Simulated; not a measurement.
**Calculated with an electronic-structure code: RbYbO$_{2}$, settings compared**

input.yaml:

```yaml
crystal:
  lattice:
    - [1.722324, 2.983146, 0.0]
    - [-1.722324, 2.983146, 0.0]
    - [0.0, -1.988764, 6.478494]
  atoms:
    - { symbol: Rb, position: [0.0, 0.0, 0.0] }
    - { symbol: O, position: [0.223, 0.223, 0.669] }
    - { symbol: O, position: [0.777, 0.777, 0.331] }
    - { symbol: Yb, position: [0.5, 0.5, 0.5] }
  symmetry: { tolerance: 0.0003 }
kpoints:
  mp_grid: { grid: [6, 6, 6], shift: [0, 0, 0] }
magnetization:
  spin_polarized: false
scf:
  occupations: { method: fermi_dirac }
hamiltonian:
  pseudopotentials: { kind: paw }
  xc: pbe
basis:
  ecutwfc: 420
output:
  forces: true
  stress: true
  eigenvalues: true
```

Launch command:

```bash
dft run input.yaml --threads 1 --pin off --max-ram 2560MiB --backend cpu --events-out ev --progress --plain --runs-dir out
```

Origin of the cell: a database entry, scaled a little.

The smearing width isn't typed, so it takes its default of 0.1 eV.

Output of this run (shortened):

```
SCF iter   1: F=—  HF=-18201.484375 eV  Δρ=1.74e-3  dr2=9.85e-4
SCF iter   2: F=—  HF=-18201.484743 eV  Δρ=9.81e-4  dr2=7.36e-4
SCF iter   3: F=—  HF=-18201.484732 eV  Δρ=9.81e-4  dr2=3.31e-4
SCF iter   4: F=—  HF=-18201.484621 eV  Δρ=7.31e-4  dr2=2.46e-4
SCF iter   5: F=—  HF=-18201.484588 eV  Δρ=5.74e-4  dr2=1.97e-4
[… 2 lines left out …]
SCF iter   8: F=—  HF=-18201.484532 eV  Δρ=3.00e-4  dr2=6.50e-5
SCF iter   9: F=—  HF=-18201.484536 eV  Δρ=2.52e-4  dr2=4.21e-5
SCF iter  10: F=—  HF=-18201.484521 eV  Δρ=2.65e-5  dr2=1.87e-7
SCF iter  11: F=—  HF=-18201.484521 eV  Δρ=1.56e-5  dr2=4.62e-8
SCF iter  12: F=-18201.484521 eV  HF=-18201.484521 eV  Δρ=9.12e-6  dr2=3.50e-8
SCF 1 converged in 12 iterations: F = -18201.484521 eV  dr2 = 3.50e-8
SCF converged after 12 iterations
Free energy (F): -18201.484521 eV
Harris-Foulkes:  -18201.484521 eV  (|F-HF|=9.13e-8)
Internal energy: -18201.252482 eV  (E = F + TS)
E sigma→0 (E₀):  -18201.368501 eV
Entropy (-TS):   -0.232039 eV (-58.010 meV/atom)
Fermi energy:    10.252022 eV
--- Per-component energies (eV) ---
  E_band       = 4.824647
  E_kinetic    = 915.522630
  E_local      = -8498.234020  (includes V_loc(G=0)·N_el)
  E_nonlocal   = 780.585887
  E_hartree    = 3652.193461
  E_xc         = -451.948220
  E_vxc        = -542.368530  (∫ρ·V_xc dr)
  E_paw        = -10265.241959  (= ΣΔE_a)
  E_vpaw       = 44.943367  (= ΣTr[D̂ρ^β])
  E_aug_tail   = 0.004859  (compensation charges beyond the density's cutoff)
  E_ewald      = -4334.135119
  E_smearing   = -0.232039  (= −TS)
  Σ components = -18201.484521   (vs F -18201.484521, Δ=0.00e0)
--- Forces (eV/Å), atoms counted from 1 ---
  atom   1  Rb    -0.000000    -0.000000     0.000000
  atom   2  O      0.000000     0.000000     0.620639
  atom   3  O      0.000000    -0.000000    -0.620639
  atom   4  Yb     0.000000    -0.000000     0.000000
  max |Σ_I F_I| component: 4.63e-18 eV/Å
--- Stress (GPa, compression-positive) ---
        3.124362      -0.000000      -0.000000
       -0.000000       3.124362       0.000000
       -0.000000       0.000000       3.095414
  P = ⅓ Tr σ = 3.1147 GPa (31.147 kbar)
```

The same input was run again with these changes:

1. `kpoints.mp_grid.grid` [6, 6, 6] → [3, 3, 3]
2. `basis.ecutwfc` 420 → "450 eV"; `scf.n_extra_bands` default → 8
3. `scf.occupations.width` default → 0.15; `scf.occupations.method` fermi_dirac → gaussian; `crystal.symmetry` { tolerance: 0.0003 } → { detect: false }
4. `scf.initial_density.chi_scale` default → 0.1; `scf.algorithm` default → direct_min

```
 run        end  SCF iterations  P (GPa)  max force component (eV/Å)  gap on mesh (eV)  moment (μB)  ΔE(σ→0) (meV/atom)
base  converged              12     3.11                       0.621                 –            –                   0
   1  converged              10     3.15                       0.622                 –            –               -2.24
   2  converged              10     3.12                       0.621                 –            –               -2.14
   3  converged              12     3.00                       0.616                 –            –                4.06
   4  converged              10     3.11                       0.621                 –            –                0.00
```

Energies are compared only where functional, datasets, charge and starting cell are the same.

Caveats of the base run: f shells without a U or exact exchange are poorly placed; no spin polarisation, so a magnetic state may lie lower; no spin-orbit coupling, though heavy elements are present; the k mesh is coarse if the cell is a metal.

Time of the base run: 4.2 s on 1 thread of Arm Neoverse V2 (shared host), peak memory 0.36 GiB, from the program's own first density.
